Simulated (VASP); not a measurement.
# Se, band gap: which settings are enough?

Se, P3_121 (no. 152), 3 atoms in the cell. Becke-Johnson (c = 1); PAW potentials Se (PBE set). VASP 6.6.1.

Wanted: smallest gap over path and mesh within 0.02 eV; direct gap, path and mesh within 0.02 eV.

POSCAR:
```
Se
1.0
    4.3662000000      0.0000000000      0.0000000000
   -2.1831000000      3.7812401180      0.0000000000
    0.0000000000      0.0000000000      4.9536000000
Se
3
Direct
    0.7746000000      0.7746000000      0.0000000000
    0.0000000000      0.2254000000      0.6666666667
    0.2254000000      0.0000000000      0.3333333333
```

The series start from ENCUT (eV): 520; k mesh: 6 x 6 x 4; PREC: Accurate; LASPH: yes; EDIFF (eV): 1e-6; mixing and start: Broyden, LMIXTAU. Each series keeps the choices made before it, and each single choice may use up half of a tolerance. Times cover all steps of a run.

## ENCUT (eV)

| ENCUT (eV) | Smallest gap over path and mesh (eV) | Direct gap, path and mesh (eV) | Time (s) |
|---|---|---|---|
| 300 | 1.122 | 1.358 | 13 |
| 350 | 1.121 | 1.356 | 14 |
| 400 | 1.119 | 1.355 | 16 |
| 450 | 1.119 | 1.354 | 19 |
| 520 | 1.119 | 1.354 | 22 |
| 600 | 1.119 | 1.354 | 27 |
| 700 | 1.119 | 1.353 | 44 |
| 800 (reference) | 1.119 | 1.353 | 43 |

## k mesh

| k mesh | Smallest gap over path and mesh (eV) | Direct gap, path and mesh (eV) | Time (s) |
|---|---|---|---|
| 4 x 4 x 2 | 1.114 | 1.350 | 12 |
| 4 x 4 x 4 | 1.123 | 1.359 | 13 |
| 6 x 6 x 4 | 1.122 | 1.358 | 13 |
| 6 x 6 x 6 | 1.122 | 1.357 | 17 |
| 8 x 8 x 6 (reference) | 1.122 | 1.349 | 20 |

## PREC

| PREC | Smallest gap over path and mesh (eV) | Direct gap, path and mesh (eV) | Time (s) |
|---|---|---|---|
| Low | 1.115 | 1.350 | 8.1 |
| Normal | 1.114 | 1.350 | 8.6 |
| Accurate (reference) | 1.114 | 1.350 | 12 |

## LASPH

| LASPH | Smallest gap over path and mesh (eV) | Direct gap, path and mesh (eV) | Time (s) |
|---|---|---|---|
| no | 1.255 | 1.495 | 4.0 |
| yes (reference) | 1.115 | 1.350 | 8.1 |

## EDIFF (eV)

| EDIFF (eV) | Smallest gap over path and mesh (eV) | Direct gap, path and mesh (eV) | Time (s) |
|---|---|---|---|
| 0.001 | 1.114 | 1.349 | 5.0 |
| 0.0001 | 1.114 | 1.349 | 5.5 |
| 1e-5 | 1.115 | 1.350 | 6.3 |
| 1e-6 | 1.115 | 1.350 | 8.1 |
| 1e-7 (reference) | 1.115 | 1.350 | 6.6 |

## Mixing and start

| Mixing and start | Smallest gap over path and mesh (eV) | Direct gap, path and mesh (eV) | Time (s) |
|---|---|---|---|
| Broyden, LMIXTAU | 1.114 | 1.349 | 5.0 |
| LMIXTAU off | 1.114 | 1.349 | 4.2 |
| IMIX 1, AMIX 0.2 | 1.115 | 1.350 | 8.4 |
| IMIX 1, AMIX 0.4 | 1.115 | 1.350 | 6.2 |
| AMIX 0.2 | 1.115 | 1.350 | 5.1 |
| ALGO Fast | 1.114 | 1.353 | 4.7 |
| no PBE start | 1.111 | 1.347 | 5.7 |

## Question

The rows run from the loosest to the tightest (no order: mixing and start). For each series: choose the loosest value from which every tighter one stays within half of the tolerance; where there is no order, keep the first row unless others stay within half of the tolerance and take at least 30 % less time, and then take the fastest.

## Answer

- ENCUT (eV): 300
- k mesh: 4 x 4 x 2
- PREC: Low
- LASPH: yes, the last of the list; the one before it is off by more than half of the tolerance
- EDIFF (eV): 0.001
- mixing and start: Broyden, LMIXTAU

## All choices together

| Input | Smallest gap over path and mesh (eV) | Direct gap, path and mesh (eV) | Time (s) |
|---|---|---|---|
| program defaults, coarse mesh (naive) | 1.257 | 1.497 | 2.5 |
| chosen settings | 1.114 | 1.349 | 5.0 |
| reference settings throughout | 1.119 | 1.345 | 77 |

The tolerance is met.

The naive input against the chosen one: 3 × 3 × 2 k points instead of 4 × 4 × 2; PREC left to the program instead of Low; ENCUT left to the program instead of 300; EDIFF left to the program instead of 0.001; ISMEAR left to the program instead of 0; SIGMA left to the program instead of 0.02; LASPH left to the program instead of yes; GGA_COMPAT left to the program instead of no; LMIXTAU left to the program instead of yes.

## The input

INCAR.step1:
```
SYSTEM = Se
PREC = Low ; ENCUT = 300
EDIFF = 1E-5 ; ISMEAR = 0
SIGMA = 0.02 ; LREAL = .False.
LASPH = .True. ; GGA_COMPAT = .False.
ALGO = Normal ; NELM = 150
ISIF = 2 ; LWAVE = .True.
LCHARG = .False. ; GGA = PE
NBANDS = 16 ; KPAR = 4
```

INCAR.step2:
```
SYSTEM = Se
PREC = Low ; ENCUT = 300
EDIFF = 0.001 ; ISMEAR = 0
SIGMA = 0.02 ; LREAL = .False.
LASPH = .True. ; GGA_COMPAT = .False.
ALGO = Normal ; NELM = 300
ISIF = 0 ; LWAVE = .False.
LCHARG = .False. ; ISTART = 1
METAGGA = MBJ ; CMBJ = 1.0
NBANDS = 16 ; LMIXTAU = .True.
KPAR = 4
```

KPOINTS:
```
Automatic mesh
0
Gamma
  4 4 2
  0 0 0
```

KPOINTS_OPT:
```
path GMKGALHA,LM,KH
4
line-mode
reciprocal
 0.0000000000  0.0000000000  0.0000000000  G
 0.5000000000  0.0000000000  0.0000000000  M

 0.5000000000  0.0000000000  0.0000000000  M
 0.3333333333  0.3333333333  0.0000000000  K

 0.3333333333  0.3333333333  0.0000000000  K
 0.0000000000  0.0000000000  0.0000000000  G

 0.0000000000  0.0000000000  0.0000000000  G
 0.0000000000  0.0000000000  0.5000000000  A

 0.0000000000  0.0000000000  0.5000000000  A
 0.5000000000  0.0000000000  0.5000000000  L

 0.5000000000  0.0000000000  0.5000000000  L
 0.3333333333  0.3333333333  0.5000000000  H

 0.3333333333  0.3333333333  0.5000000000  H
 0.0000000000  0.0000000000  0.5000000000  A

 0.5000000000  0.0000000000  0.5000000000  L
 0.5000000000  0.0000000000  0.0000000000  M

 0.3333333333  0.3333333333  0.0000000000  K
 0.3333333333  0.3333333333  0.5000000000  H
```

Commands (each step's output is kept before the next begins):
```
cat potpaw_PBE.64/Se/POTCAR > POTCAR
cp INCAR.step1 INCAR
mpirun -np 4 vasp_std > vasp.out
cp INCAR.step2 INCAR
mpirun -np 4 vasp_std > vasp.out
```

Limits: With a threshold this loose another algorithm can end at slightly other gaps.

The chosen input took VASP 6.6.1 5.0 s on 4 cores (Intel Xeon Platinum 8488C (Sapphire Rapids)), a shared host.
